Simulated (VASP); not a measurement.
# InAs (P6_3mc) in VASP: settings compared, part 2 of 2

VASP 6.6.1. The steps go on from the part before.

## (3) Relaxation of cell and atoms, revPBE+D3(BJ)

Contents of INCAR:

```
SYSTEM = InAs
PREC = Accurate
ENCUT = 600
EDIFF = 1E-6
ISMEAR = -1
SIGMA = 0.05
LREAL = .False.
LASPH = .True.
NELM = 60
ALGO = Normal
ISIF = 3
LWAVE = .False.
LCHARG = .False.
GGA = RE
IVDW = 12
IBRION = 2
NSW = 40
EDIFFG = -0.01
```

Contents of KPOINTS:

```
Automatic mesh
0
Gamma
  7 7 4
  0 0 0
```

Contents of POSCAR:

```
InAs
1.0
    4.3113997005      0.0000000000      0.0000000000
   -2.1556998503      3.7337816665      0.0000000000
    0.0000000000      0.0000000000      7.0887855800
In As
2 2
Direct
    0.3333333333      0.6666666667      0.0005881400
    0.6666666667      0.3333333333      0.5005881400
    0.3333333333      0.6666666667      0.3749118600
    0.6666666667      0.3333333333      0.8749118600
```

Potentials or basis: VASP PAW PBE potentials, release 64 (In_d, As).

Command:

```
> cat potpaw_PBE.64/In_d/POTCAR potpaw_PBE.64/As/POTCAR > POTCAR
> mpirun -np 1 vasp_std > vasp.out
```

OUTCAR:

```text
SYSTEM = InAs
   PREC = Accurate
   ENCUT = 600
   EDIFF = 1E-6
   ISMEAR = -1
   LREAL = .False.
   LASPH = .True.
   NELM = 60
   ISIF = 3
   GGA = RE
   IVDW = 12
   IBRION = 2
   NSW = 40
   EDIFFG = -0.01
 IVDW          = 12

 ion  position               nearest neighbor table
   1  0.333  0.667  0.001-   4 2.64   4 2.64   4 2.64   3 2.65
   2  0.667  0.333  0.501-   3 2.64   3 2.64   3 2.64   4 2.65
   3  0.333  0.667  0.375-   2 2.64   2 2.64   2 2.64   1 2.65
   4  0.667  0.333  0.875-   1 2.64   1 2.64   1 2.64   2 2.65

  LATTYP: Found a hexagonal cell.
 ALAT       =     4.3113997005
 C/A-ratio  =     1.6441958697

  Lattice vectors:

 A1 = (   4.3113997005,   0.0000000000,   0.0000000000)
 A2 = (  -2.1556998503,   3.7337816665,   0.0000000000)
 A3 = (   0.0000000000,   0.0000000000,   7.0887855800)

Analysis of symmetry for initial positions (statically):
[... 176 lines left out ...]
  ext. energy  EPLUGINS =         0.00000000
  ---------------------------------------------------
  free energy    TOTEN  =       -14.18770778 eV

  energy without entropy =      -14.18648094  energy(sigma->0) =      -14.18709436

------------------------ aborting loop because EDIFF is reached ----------------------------------------

 Edisp (eV)   -2.33243

 E8    (eV) :    -1.6725
[... 159 lines left out ...]
--------------------------------------- Ionic step        5  -------------------------------------------

 number of electron      35.9999995 magnetization

 Free energy of the ion-electron system (eV)
  ---------------------------------------------------
  ext. energy  EPLUGINS =         0.00000000
  ---------------------------------------------------
  free energy    TOTEN  =       -14.16611276 eV

  energy without entropy =      -14.16489397  energy(sigma->0) =      -14.16550336

 E-fermi :   4.4389     XC(G=0):  -8.8583

 val. band max:        4.4150456185   @ k =   0.0000   0.0000   0.0000
 cond. band min:       5.1761248758   @ k =   0.0000   0.0000   0.0000
 fundamental gap:      0.7610792572
 Fermi energy:         4.4388621950

 k-point     1 :       0.0000    0.0000    0.0000
  band No.  band energies     occupation
      1     -10.1165      2.00000
      2     -10.0069      2.00000
      3     -10.0023      2.00000
      4     -10.0023      2.00000
      5      -9.9840      2.00000
      6      -9.9840      2.00000
[... 624 lines left out ...]
  FREE ENERGIE OF THE ION-ELECTRON SYSTEM (eV)
  ---------------------------------------------------
  free  energy   TOTEN  =       -16.5217311214 eV

  energy  without entropy=      -16.5205123291  energy(sigma->0) =      -16.52112173

 reached required accuracy - stopping structural energy minimisation
```

CONTCAR:

```text
InAs
   1.00000000000000
     4.2982331082881249    0.0000000000001762   -0.0000000000000000
    -2.1491165541937569    3.7223790631631726   -0.0000000000000000
     0.0000000000000000   -0.0000000000000000    7.0703676161954379
  In              As
     2     2
Direct
     0.3333333332999970    0.6666666667000030    0.0007539593856201
     0.6666666667000030    0.3333333332999970    0.5007539593856201
     0.3333333332999970    0.6666666667000030    0.3747460406143752
     0.6666666667000030    0.3333333332999970    0.8747460406143752

  0.00000000E+00  0.00000000E+00  0.00000000E+00
  0.00000000E+00  0.00000000E+00  0.00000000E+00
  0.00000000E+00  0.00000000E+00  0.00000000E+00
  0.00000000E+00  0.00000000E+00  0.00000000E+00
```

Wall time 2.5 min (1 thread of AMD EPYC 9R45 (Zen 5), shared host); peak memory 0.29 GiB.

What came out:

- Free energy: -16.5217 eV
- Relaxed volume: 28.28 Å³/atom
- Relaxed cell: a = 4.298 Å, b = 4.298 Å, c = 7.070 Å, α = 90.00°, β = 90.00°, γ = 120.00°
- Space group after relaxing (to 0.05 Å): P6_3mc (No. 186)
- Energy gained by relaxing: 0.4 meV/atom
- Ionic steps: 5
- Pressure after relaxing: 0.0 GPa
- Largest force after relaxing: 0.008 eV/Å
- Band gap on the k mesh: none (metal or under the smearing width)
- Dispersion energy per atom: -0.589 eV

Forces on the atoms (eV/Å):
```
In   0.000  0.000  0.008
In   0.000  0.000  0.008
As   0.000  0.000 -0.008
As   0.000  0.000 -0.008
```

The path:
| step | energy change (eV) | largest force (eV/Å) | pressure (GPa) | volume (Å³) |
| --- | --- | --- | --- | --- |
| 1 | 0.0000 | 0.0183 | -0.47 | 114.11 |
| 2 | -0.0014 | 0.0084 | 0.18 | 112.73 |
| 3 | -0.0016 | 0.0115 | 0.02 | 113.08 |
| 4 | -0.0016 | 0.0122 | -0.01 | 113.12 |
| 5 | -0.0016 | 0.0075 | -0.01 | 113.12 |

Final structure:
```yaml
crystal:
  lattice:
    - [4.29823, 0.00000, 0.00000]
    - [-2.14912, 3.72238, 0.00000]
    - [0.00000, 0.00000, 7.07037]
  atoms:
    - { symbol: In, position: [0.33333, 0.66667, 0.00075] }
    - { symbol: In, position: [0.66667, 0.33333, 0.50075] }
    - { symbol: As, position: [0.33333, 0.66667, 0.37475] }
    - { symbol: As, position: [0.66667, 0.33333, 0.87475] }
```

Caveat: the PAW data sets were made with another functional, which shifts forces and pressure a little; pairwise dispersion overbinds metals, which lowers pressure and volume; this crystal is a semiconductor, whose small gap the functional closes, so the metal is an error of the method.

## (4) Relaxation of cell and atoms, revPBE+D4

Contents of INCAR:

```
SYSTEM = InAs
PREC = Accurate ; ENCUT = 600
EDIFF = 1E-6 ; ISMEAR = -1
SIGMA = 0.05 ; LREAL = .FALSE.
LASPH = .TRUE. ; NELM = 100
ALGO = Fast ; ISIF = 3
LWAVE = .FALSE. ; LCHARG = .FALSE.
GGA = RE ; IVDW = 13
IBRION = 2 ; NSW = 60
EDIFFG = -0.01
```

Contents of KPOINTS:

```
Automatic mesh
0
G
  7 7 4
  0 0 0
```

POSCAR is that of step 3.

Command:

```
> cat potpaw_PBE.64/In_d/POTCAR potpaw_PBE.64/As/POTCAR > POTCAR
> mpirun -np 1 vasp_std > vasp.out
```

Wall time 1.9 min (1 thread of AMD EPYC 9R45 (Zen 5), shared host); peak memory 0.28 GiB.

The run converged. Its results:

| Item | Value |
| --- | --- |
| Free energy | -16.2642 eV |
| Relaxed volume | 28.49 Å³/atom |
| Relaxed cell | a = 4.310 Å, b = 4.310 Å, c = 7.085 Å, α = 90.00°, β = 90.00°, γ = 120.00° |
| Space group after relaxing (to 0.05 Å) | P6_3mc (No. 186) |
| Energy gained by relaxing | 0.0 meV/atom |
| Ionic steps | 4 |
| Pressure after relaxing | 0.0 GPa |
| Band gap on the k mesh | none (metal or under the smearing width) |
| Dispersion energy per atom | -0.520 eV |

Forces on the atoms (eV/Å):
```
In   0.000  0.000  0.003
In   0.000  0.000  0.003
As   0.000  0.000 -0.003
As   0.000  0.000 -0.003
```

Final structure:
```
CELL_PARAMETERS angstrom
4.30967 0.00000 0.00000
-2.15483 3.73228 0.00000
0.00000 0.00000 7.08478
ATOMIC_POSITIONS crystal
In 0.33333 0.66667 0.00070
In 0.66667 0.33333 0.50070
As 0.33333 0.66667 0.37480
As 0.66667 0.33333 0.87480
```

Levels at points of the mesh, in eV from the Fermi level:
| k point | band 14 | band 15 | band 16 | band 17 | band 18 | band 19 | band 20 | band 21 | band 22 |
| --- | --- | --- | --- | --- | --- | --- | --- | --- | --- |
| (0.00, 0.00, 0.00) | -1.03 | -1.03 | -0.28 | -0.11 | -0.02 | -0.02 | 0.72 | 3.75 | 3.75 |
| (0.00, 0.00, 0.50) | -3.71 | -0.58 | -0.58 | -0.58 | -0.58 | 1.25 | 1.25 | 4.38 | 4.38 |

Caveat: the PAW data sets were made with another functional, which shifts forces and pressure a little; pairwise dispersion overbinds metals, which lowers pressure and volume; this crystal is a semiconductor, whose small gap the functional closes, so the metal is an error of the method.

## (5) The reference run

An earlier run on the cell as given: functional PBE; potentials or basis VASP PAW PBE potentials, release 64 (In_d, As); cutoff 520 eV; k mesh 7 × 7 × 4; occupations fermi-dirac, width 0.05 eV; no spin polarisation.

- Pressure: 2.0 GPa
- Largest force: 0.009 eV/Å
- Band gap on the k mesh: none (metal or under the smearing width)

## (6) The runs side by side

| task | level | cell | cutoff (eV) | gap on the mesh (eV) | pressure (GPa) | relaxed volume (Å³/atom) | largest force (eV/Å) |
| --- | --- | --- | --- | --- | --- | --- | --- |
| relaxation of cell and atoms | revPBE+D3 | relaxed | 600 | none | 0.0 | 28.91 | - |
| relaxation of cell and atoms | revPBE+D3(BJ) | relaxed | 600 | none | 0.0 | 28.28 | 0.01 |
| relaxation of cell and atoms | revPBE+D4 | relaxed | 600 | none | 0.0 | 28.49 | - |
| single point | PBE | as given | 520 | none | 2.0 | - | 0.01 |

Alike in all rows: potentials or basis VASP PAW PBE potentials, release 64 (In_d, As); no spin polarisation; k mesh 7 × 7 × 4; smearing fermi-dirac 0.05 eV.

Caveats: this crystal is a semiconductor, whose small gap the functional closes, so the metal is an error of the method; the PAW data sets were made with another functional, which shifts forces and pressure a little (some runs); pairwise dispersion overbinds metals, which lowers pressure and volume (some runs).

Absolute energies hang on the potentials; compare differences alone.
